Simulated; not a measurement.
TiPd3 under changes of volume

One of the cells (13.936 Å³/atom); the others are scaled copies at fixed shape and fractional positions:

```
CELL_PARAMETERS angstrom
3.82000 0.00000 0.00000
0.00000 3.82000 0.00000
0.00000 0.00000 3.82000
ATOMIC_POSITIONS crystal
Pd 0.50000 0.50000 0.00000
Pd 0.50000 0.00000 0.50000
Pd 0.00000 0.50000 0.50000
Ti 0.00000 0.00000 0.00000
```

- Program: an electronic-structure code
- Functional: PBEsol
- Potentials or basis: built-in PAW
- Cutoff: 420 eV (not typed: the program's choice for these potentials)
- k mesh: 7 × 7 × 7
- Occupations: fermi-dirac, width 0.05 eV
- Spin: no spin polarisation

```tsv
volume (Å³/atom)	energy over the lowest point (meV/atom)	pressure (GPa)
13.100	100.90	26.3
13.378	61.13	19.6
13.657	32.29	13.7
13.936	13.17	8.4
14.214	2.72	3.7
14.493	0.00	-0.5
14.772	?	?
```

Problem. What does the run at 14.772 Å³/atom give?

Solution. Energy over the lowest point 4.16 meV/atom; pressure -4.2 GPa.

Worked out: A Birch-Murnaghan fit of order 3 (a polynomial in V^(-2/3)) to the other rows has its minimum at 14.46 Å³/atom with B0 = V·E''(V) = 206 GPa and B' = 5.1. It gives 4.08 meV/atom at 14.772 Å³/atom, against the run's 4.16, and -dE/dV = -4.2 GPa, against -4.2.

Energies are extrapolated to zero smearing.

Caveats: the PAW data sets come from PBE, with cores solved anew for the run's functional, which leaves a small shift of forces and pressure.

Time and hardware: 7 timed runs behind this (PBEsol single point; inputs of 4 atoms) took 2.5 to 4.6 s of wall time each (median 2.8 s), on one thread of Intel Xeon at 2.3 GHz. Launch command: `dft run input.yaml --threads 1 --pin off --max-ram 3584MiB --backend cpu --events-out ev --progress --plain --runs-dir out`. The hosts were shared with other jobs. The program was a development build.
